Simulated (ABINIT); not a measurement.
# ZrSe2 (P-3m1) in ABINIT: notebook

Aim: see how the results for ZrSe2 move with the level of theory and the settings. Levels: RPBE, LDA, AM05. Tasks: band structure, equation of state.

Program: ABINIT 10.8.3 (patched build). These are calculated values, not measurements. Logs are shortened: lines on timing, memory, paths and dates and some standing lists are left out, and cuts for length are marked. The log counts tension as positive stress, the text compression.

**Experimental background.**

From “Stress-Tuned Optical Transitions in Layered 1T-MX2 (M= Hf, Zr, Sn; X= S, Se) Crystals”, 2022, arxiv:2210.12074, for a bulk crystal of ZrSe2: band gap 1.2 eV (indirect).

The results are compared with them further down.

**1. The structure**

Symmetry: P-3m1, No. 164, trigonal system. Conventional cell: a = 3.798 Å, b = 3.798 Å, c = 6.192 Å, α = 90.00°, β = 90.00°, γ = 120.00°. Zr (site symmetry -3m) is surrounded by 6 Se at 2.68 Å. Se (site symmetry 3m) has 3 Zr at 2.68 Å as nearest neighbours.

**2. Band structure, RPBE**

File run.abi:

```
ndtset 2

pp_dirpath "./"
pseudos "Zr.GGA_PBE-JTH.xml, Se.GGA_PBE-JTH.xml"

acell 7.1771798213 7.1771798214 11.7011841637
rprim
     1.0000000000     0.0000000000     0.0000000000
    -0.5000000000     0.8660254038     0.0000000000
     0.0000000000     0.0000000000     1.0000000000
ntypat 2
znucl 40 34
natom 3
typat 1 2 2
xcart
     0.0000000000     0.0000000000     0.0000000000
     1.8990000002     1.0963881611     4.6440000000
    -0.0000000002     2.1927763225     1.5480000000 Angstrom

ecut 462.593566 eV
pawecutdg 34.0

ixc 15

occopt 3
tsmear 0.05 eV

nstep 100

iomode 3
prtwf 0
prteig 0
prtebands 0
enunit 1
prtden1 1

kptopt1 1
ngkpt1 8 8 5
nshiftk1 1
shiftk1 0.0 0.0 0.0
nband1 16
tolvrs1 1.0e-9

iscf2 -2
getden2 1
nband2 20
nbdbuf2 2
tolwfr2 1.0e-12
kptopt2 -7
ndivsm2 6
prteig2 1
prtvol2 -3
kptbounds2
     0.0000000000     0.0000000000     0.0000000000
     0.5000000000     0.0000000000     0.0000000000
     0.3333333333     0.3333333333     0.0000000000
     0.0000000000     0.0000000000     0.0000000000
     0.0000000000     0.0000000000     0.5000000000
     0.5000000000     0.0000000000     0.5000000000
     0.3333333333     0.3333333333     0.5000000000
     0.0000000000     0.0000000000     0.5000000000
```

Potentials or basis: JTH PAW PBE v2.0.

Run with:

```
$ abinit run.abi > log 2>&1
```

run.abo:

```text
.Version 10.8.3 of ABINIT
 DATASET    1 : space group P-3 m 1 (#164); Bravais hP (primitive hexag.)
================================================================================
 Values of the parameters that define the memory need for DATASET  1.
     intxc =       0    ionmov =       0      iscf =      17    lmnmax =      18
     lnmax =       6     mgfft =      45  mpssoang =       3    mqgrid =    3072
     natom =       3  nloc_mem =       2    nspden =       1   nspinor =       1
    nsppol =       1      nsym =      12    n1xccc =       1    ntypat =       2
    occopt =       3   xclevel =       2
       mpw =        1768          nfft =       40500          nkpt =          40
 PAW method is used; the additional fine FFT grid is defined by:
   mgfftf=        64    nfftf =    102400
================================================================================
================================================================================

 DATASET    2 : space group P-3 m 1 (#164); Bravais hP (primitive hexag.)
================================================================================
 Values of the parameters that define the memory need for DATASET  2.
     intxc =       0    ionmov =       0      iscf =      -2    lmnmax =      18
     lnmax =       6     mgfft =      45  mpssoang =       3    mqgrid =    3072
     natom =       3  nloc_mem =       2    nspden =       1   nspinor =       1
    nsppol =       1      nsym =      12    n1xccc =       1    ntypat =       2
    occopt =       3   xclevel =       2
       mpw =        1774          nfft =       40500          nkpt =          69
 PAW method is used; the additional fine FFT grid is defined by:
   mgfftf=        64    nfftf =    102400
================================================================================
================================================================================

--------------------------------------------------------------------------------
------------- Echo of variables that govern the present computation ------------
--------------------------------------------------------------------------------
 -outvars: echo values of preprocessed input variables --------
            acell      7.1771798213E+00  7.1771798214E+00  1.1701184164E+01 Bohr
              amu      9.12240000E+01  7.89600000E+01
             ecut      1.70000000E+01 Hartree
           enunit           1
           getden1          0
           getden2          1
             iscf1         17
             iscf2         -2
              ixc          15
           jdtset        1    2
           kptopt1          1
           kptopt2         -7
         kptrlatt        8    0    0      0    8    0      0    0    5
          kptrlen1     5.74174386E+01
          kptrlen2     3.00000000E+01
            natom           3
            nband1         16
            nband2         20
           nbdbuf1          0
           nbdbuf2          2
           ndtset           2
           ndivsm1          0
           ndivsm2          6
            ngfft          30      30      45
          ngfftdg          40      40      64
             nkpt1         40
             nkpt2         69
            nstep         100
             nsym          12
           ntypat           2
           occopt           3
        pawecutdg      3.40000000E+01 Hartree
         pawxcdev           0
        prtebands           0
           prteig1          0
           prteig2          1
           prtvol1          0
           prtvol2         -3
            prtwf           0
            rprim      1.0000000000E+00  0.0000000000E+00  0.0000000000E+00
                      -5.0000000000E-01  8.6602540380E-01  0.0000000000E+00
                       0.0000000000E+00  0.0000000000E+00  1.0000000000E+00
           shiftk1     0.00000000E+00  0.00000000E+00  0.00000000E+00
           shiftk2     5.00000000E-01  5.00000000E-01  5.00000000E-01
          spgroup         164
           tolvrs1     1.00000000E-09
           tolvrs2     0.00000000E+00
           tolwfr1     0.00000000E+00
[... 265 lines left out ...]
  9.69E-13  2.89E-13  5.84E-13  4.63E-13  5.98E-13  4.28E-13  7.16E-13  2.85E-13
  2.14E-13  7.53E-13  4.47E-13  5.90E-13  1.77E-13  2.75E-13  9.40E-13  9.92E-13
  1.69E-13  6.85E-13  1.92E-13  1.63E-10
 -1.7017E+00 -8.9476E-01 -8.9062E-01 -8.9062E-01 -3.6592E-01 -3.2000E-01
 -5.2238E-02  1.8032E-02  1.8032E-02  1.1592E-01  1.1592E-01  1.1788E-01
  1.5842E-01  1.5842E-01  1.7824E-01  2.7764E-01  2.7764E-01  3.0005E-01
  3.0720E-01  4.5002E-01
 Non-SCF case, kpt    2 (  0.04545  0.00000  0.00000), residuals and eigenvalues=
  8.85E-13  5.01E-13  6.60E-13  5.81E-13  8.10E-13  9.26E-13  4.79E-13  1.60E-13
  7.00E-13  3.37E-13  8.95E-13  8.16E-13  4.04E-13  5.22E-13  5.91E-13  4.50E-13
[... 527 lines left out ...]
  8.23E-13  5.50E-13  7.11E-13  2.13E-13  3.16E-13  5.89E-13  3.36E-13  6.05E-13
  9.88E-13  8.02E-13  1.14E-10  1.22E-04
 -1.7016E+00 -8.9474E-01 -8.9075E-01 -8.9064E-01 -3.5571E-01 -3.3351E-01
 -1.1765E-02  1.4805E-02  2.0054E-02  4.9966E-02  1.0352E-01  1.0703E-01
  1.5947E-01  1.6027E-01  1.9458E-01  2.8516E-01  2.9085E-01  3.3019E-01
  3.7296E-01  4.4756E-01
 Non-SCF case, kpt   69 (  0.00000  0.00000  0.50000), residuals and eigenvalues=
  4.30E-13  3.13E-13  5.52E-13  5.21E-13  4.67E-13  2.68E-13  3.02E-13  2.67E-13
  6.82E-13  4.14E-13  2.30E-13  2.95E-13  3.97E-13  7.29E-13  4.76E-13  7.02E-13
  5.68E-13  5.88E-13  1.76E-10  4.82E-04
 -1.7017E+00 -8.9477E-01 -8.9062E-01 -8.9062E-01 -3.5635E-01 -3.3358E-01
 -1.2477E-02  1.9699E-02  1.9699E-02  4.4764E-02  1.0996E-01  1.0996E-01
  1.5742E-01  1.5742E-01  1.9201E-01  2.9195E-01  2.9195E-01  3.2295E-01
  3.7094E-01  4.4989E-01

--- !ResultsGS
iteration_state: {dtset: 2, }
comment   : Summary of ground state results
lattice_vectors:
- [  7.1771798,   0.0000000,   0.0000000, ]
- [ -3.5885899,   6.2156201,   0.0000000, ]
- [  0.0000000,   0.0000000,  11.7011842, ]
lattice_lengths: [   7.17718,    7.17718,   11.70118, ]
lattice_angles: [ 90.000,  90.000, 120.000, ] # degrees, (23, 13, 12)
lattice_volume:   5.2199711E+02
convergence: {deltae:  0.000E+00, res2:  0.000E+00, residm:  9.985E-13, diffor:  0.000E+00, }
etotal    :  -6.66644325E+01
entropy   :   0.00000000E+00
fermie    :   1.25790194E-01
cartesian_stress_tensor: null
pressure_GPa: null
xred      :
- [  0.0000E+00,   0.0000E+00,   0.0000E+00, Zr]
- [  6.6667E-01,   3.3333E-01,   7.5000E-01, Se]
- [  3.3333E-01,   6.6667E-01,   2.5000E-01, Se]
cartesian_forces: null
force_length_stats: {min: null, max: null, mean: null, }
...

 Integrated electronic density in atomic spheres:
 ------------------------------------------------
 Atom  Sphere_radius  Integrated_density
    1        2.22030          8.92735638
    2        2.21132          4.01867549
    3        2.21132          4.01867549

================================================================================

 ----iterations are completed or convergence reached----

 Mean square residual over all n,k,spin=   51.431E-14; max=  99.847E-14
 reduced coordinates (array xred) for    3 atoms
       0.000000000000      0.000000000000      0.000000000000
       0.666666666667      0.333333333333      0.750000000169
       0.333333333333      0.666666666667      0.249999999831

 cartesian coordinates (angstrom) at end:
    1      0.00000000000000     0.00000000000000     0.00000000000000
    2      1.89899999869529     1.09638816047789     4.64399999790420
    3     -0.00000000001764     2.19277632095579     1.54799999790420
 length scales=  7.177179821300  7.177179821400 11.701184163700 bohr
              =  3.797999997408  3.797999997461  6.191999995808 angstroms
 Eigenvalues (   eV  ) for nkpt=  69  k points:
 kpt#   1, nband= 20, wtk=  1.00000, kpt=  0.0000  0.0000  0.0000 (reduced coord)
 -46.30434  -24.34777  -24.23490  -24.23490   -9.95712   -8.70768   -1.42146    0.49068
   0.49068    3.15443    3.15443    3.20755    4.31093    4.31093    4.85004    7.55505
   7.55505    8.16468    8.35936   12.24561
 kpt#   2, nband= 20, wtk=  1.00000, kpt=  0.0455  0.0000  0.0000 (reduced coord)
 -46.30410  -24.34692  -24.23865  -24.23571   -9.93821   -8.70978   -1.39321    0.45948
   0.50198    2.95115    3.06253    3.21174    4.36131    4.40719    4.88343    7.42175
   7.54513    8.28579    8.59042   12.21313
 kpt#   3, nband= 20, wtk=  1.00000, kpt=  0.0909  0.0000  0.0000 (reduced coord)
 -46.30340  -24.34444  -24.24954  -24.23806   -9.88253   -8.71593   -1.30954    0.37642
   0.53423    2.48419    2.85372    3.20417    4.39766    4.62646    4.98866    7.23336
   7.52486    8.61855    9.07244   12.08027
 kpt#   4, nband= 20, wtk=  1.00000, kpt=  0.1364  0.0000  0.0000 (reduced coord)
 -46.30231  -24.34054  -24.26663  -24.24174   -9.79319   -8.72556   -1.17398    0.26615
   0.58254    1.91680    2.61396    3.13984    4.35997    4.87606    5.13967    7.14741
   7.51744    9.08276    9.63948   11.96337
 kpt#   5, nband= 20, wtk=  1.00000, kpt=  0.1818  0.0000  0.0000 (reduced coord)
[... 245 lines left out ...]
   0.59975    1.89167    1.99065    2.43224    4.56494    4.64249    5.72105    7.10400
   7.67899    9.86658   10.53846   11.88790
 kpt#  67, nband= 20, wtk=  1.00000, kpt=  0.0513  0.0513  0.5000 (reduced coord)
 -46.30344  -24.34485  -24.24879  -24.23799   -9.62874   -9.06967   -0.26481    0.15616
   0.57106    1.62712    2.42756    2.70697    4.47688    4.48228    5.48326    7.42006
   7.82431    9.38584   10.30690   12.12916
 kpt#  68, nband= 20, wtk=  1.00000, kpt=  0.0256  0.0256  0.5000 (reduced coord)
 -46.30411  -24.34723  -24.23846  -24.23566   -9.67946   -9.07522   -0.32014    0.40285
   0.54570    1.35965    2.81691    2.91248    4.33953    4.36122    5.29477    7.75963
   7.91451    8.98502   10.14868   12.17876
 kpt#  69, nband= 20, wtk=  1.00000, kpt=  0.0000  0.0000  0.5000 (reduced coord)
 -46.30433  -24.34803  -24.23489  -24.23489   -9.69672   -9.07709   -0.33952    0.53604
   0.53604    1.21809    2.99220    2.99220    4.28358    4.28358    5.22492    7.94445
   7.94445    8.78783   10.09388   12.24213

== END DATASET(S) ==============================================================
================================================================================

 -outvars: echo values of variables after computation  --------
            acell      7.1771798213E+00  7.1771798214E+00  1.1701184164E+01 Bohr
           etotal1    -6.6664432472E+01
            fcart1     1.0004468943E-28 -1.7328248511E-28 -0.0000000000E+00
                      -8.0035751541E-28 -6.4383274515E-39 -6.6324515869E-03
                       7.0031282598E-28  1.7328248511E-28  6.6324515869E-03
            rprim      1.0000000000E+00  0.0000000000E+00  0.0000000000E+00
                      -5.0000000000E-01  8.6602540380E-01  0.0000000000E+00
                       0.0000000000E+00  0.0000000000E+00  1.0000000000E+00
           strten1    -1.1271631601E-04 -1.1271631645E-04 -1.7530948775E-04
                       0.0000000000E+00  0.0000000000E+00  5.4349539790E-14
           xangst      0.0000000000E+00  0.0000000000E+00  0.0000000000E+00
                       1.8989999987E+00  1.0963881605E+00  4.6439999979E+00
                      -1.7639155420E-11  2.1927763210E+00  1.5479999979E+00
             xred      0.0000000000E+00  0.0000000000E+00  0.0000000000E+00
                       6.6666666667E-01  3.3333333333E-01  7.5000000017E-01
                       3.3333333333E-01  6.6666666667E-01  2.4999999983E-01
 Calculation completed.
```

It took 69 s on 1 thread of Arm Neoverse V2, shared host; peak memory 0.14 GiB.

Results:

| Quantity | Value |
| --- | --- |
| Free energy | -1814.0316 eV |
| Pressure | 3.9 GPa |
| Largest force | 0.341 eV/Å |
| Band gap on the k mesh | 0.46 eV, indirect (least direct gap 1.10 eV) |
| Band gap along the path | 0.42 eV, indirect (least direct gap 1.10 eV) |
| Valence electrons inside the program's atomic spheres | Zr 8.93; Se 4.02 |

Forces in eV/Å, atoms in the order of the input:
```
Zr   0.000  0.000  0.000
Se   0.000  0.000 -0.341
Se   0.000  0.000  0.341
```

Levels at the corners of the path, in eV from the valence-band top:
```csv
point,band 9,band 10,band 11,band 12,band 13,band 14,band 15,band 16
Γ,-2.72,-0.06,-0.06,0.00,1.10,1.10,1.64,4.34
M,-2.65,-2.50,-2.11,-1.35,0.61,2.57,2.91,4.93
K,-3.52,-2.30,-2.30,-1.74,1.76,2.65,2.65,4.13
Γ,-2.72,-0.06,-0.06,0.00,1.10,1.10,1.64,4.34
A,-2.68,-1.99,-0.22,-0.22,1.07,1.07,2.01,4.73
L,-2.67,-2.51,-1.05,-0.98,0.42,2.57,2.90,4.51
H,-3.33,-2.33,-2.00,-2.00,1.82,2.27,2.27,4.89
A,-2.68,-1.99,-0.22,-0.22,1.07,1.07,2.01,4.73
```

Caveat: the PAW data sets were made with another functional, which shifts forces and pressure a little; this functional lacks dispersion, which binds the layers, so the pressure and a relaxed spacing across them are unreliable.

[end of part 1 of 2]
